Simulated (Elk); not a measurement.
# YN under changes of volume

One of the cells (18.567 Å³/atom); the others are scaled copies at fixed shape and fractional positions:

```
Y N
1.0
     0.00000    2.64799    2.64799
     2.64799    0.00000    2.64799
     2.64799    2.64799    0.00000
Y N
1 1
Direct
  0.00000 0.00000 0.00000
  0.25000 0.25000 0.25000
```

The cell comes from a database or a generator and needn't be the stable form of this composition.

```yaml
Program: Elk 11.2.3 (patched build)
Functional: PBEsol
Potentials_or_basis: APW+lo converged
rgkmax: 10
k_mesh: 9 × 9 × 9
Occupations: fermi-dirac, width 0.05 eV
Spin: no spin polarisation
```

| volume (Å³/atom) | energy over the lowest point (meV/atom) | gap on the mesh (eV) |
| --- | --- | --- |
| 17.453 | ? | ? |
| 17.825 | 0.00 | 2.10 |
| 18.196 | 2.54 | 2.05 |
| 18.567 | 10.32 | 2.00 |
| 18.939 | 22.81 | 1.95 |
| 19.310 | 39.60 | 1.91 |
| 19.681 | 60.24 | 1.86 |

Problem. What does the run at 17.453 Å³/atom give?

Solution. Energy over the lowest point 3.25 meV/atom; gap on the mesh 2.16 eV.

Worked out: A Birch-Murnaghan fit of order 3 (a polynomial in V^(-2/3)) to the other rows has its minimum at 17.84 Å³/atom with B0 = V·E''(V) = 119 GPa and B' = 3.8. It gives 3.22 meV/atom at 17.453 Å³/atom, against the run's 3.25. A straight line through the other rows of the gap, of slope -2.41 eV per unit of ln V, extrapolates to 2.15 eV, against the run's 2.16.

Energies are extrapolated to zero smearing.

Caveats: an odd mesh through Γ misses points on the zone boundary, where band edges often lie. Spin-orbit coupling on Y is left out.

Cost: 7 timed runs behind this (PBEsol equation of state; inputs of 2 atoms) took 3.6 to 4.5 min of wall time each (median 4 min), on 2 threads of Arm Neoverse V2. Launch command: `OMP_NUM_THREADS=2 elk`. The hosts were shared with other jobs, which can slow a run.
